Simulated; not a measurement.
# How far is PAW off for Pb?

```yaml
crystal:
  lattice:
    - [3.47159, 0.00000, 0.00000]
    - [-1.73580, 3.00649, 0.00000]
    - [0.00000, 0.00000, 5.99739]
  atoms:
    - { symbol: Pb, position: [0.33333, 0.66667, 0.25000] }
    - { symbol: Pb, position: [0.66667, 0.33333, 0.75000] }
```

Atom numbers follow the list: Pb1, Pb2.

Structure from Materials Project entry mp-20745 (possibly hypothetical), not relaxed further.

Spin–orbit coupling is left out, though it moves levels of the heavy atoms by tenths of an eV or more.

Levels of theory: DFT, r2SCAN, PAW with the program's default frozen-core files, scalar-relativistic; DFT, r2SCAN, all-electron LAPW, scalar-relativistic.

For PAW: a Γ-centred 14×14×7 k mesh, Fermi–Dirac smearing of 0.03 eV, cutoff 500 eV, no spin polarisation; the PAW files were made with PBE, and the program remakes their frozen cores for this functional. LAPW targets a basis error of 0.25 meV/atom. The runs share mesh, smearing and spin set-up. Plane-wave (PAW) pressures include the program's estimate of the Pulay term.

Stress and pressure are positive in compression.

Levels count from the Fermi level.

PAW results:

| quantity | PAW |
| --- | --- |
| pressure (GPa) | -0.07 |
| stress xx (GPa) | 0.15 |
| stress zz (GPa) | -0.53 |
| highest filled level at H (eV) | -1.442 |
| highest filled level at A (eV) | -10.946 |
| lowest empty level at A (eV) | 0.184 |
| highest filled level at L (eV) | -3.688 |
| lowest empty level at L (eV) | 3.221 |

(1) What does full-potential LAPW give for the same quantities?

Answers

(1) 
```csv
quantity,LAPW
pressure (GPa),-0.06
stress xx (GPa),0.16
stress zz (GPa),-0.52
highest filled level at H (eV),-1.442
highest filled level at A (eV),-10.943
lowest empty level at A (eV),0.184
highest filled level at L (eV),-3.687
lowest empty level at L (eV),3.221
```

Of two timed runs behind this (inputs of 2 atoms), the shorter took 29 s of wall time and the longer 63 s, on one thread of Arm Neoverse V2. Launch command: `dft run input.yaml --threads 1 --pin off --max-ram 2048MiB --backend cpu --events-out ev --progress --plain --runs-dir out`. The hosts were shared, and the program was a development build.
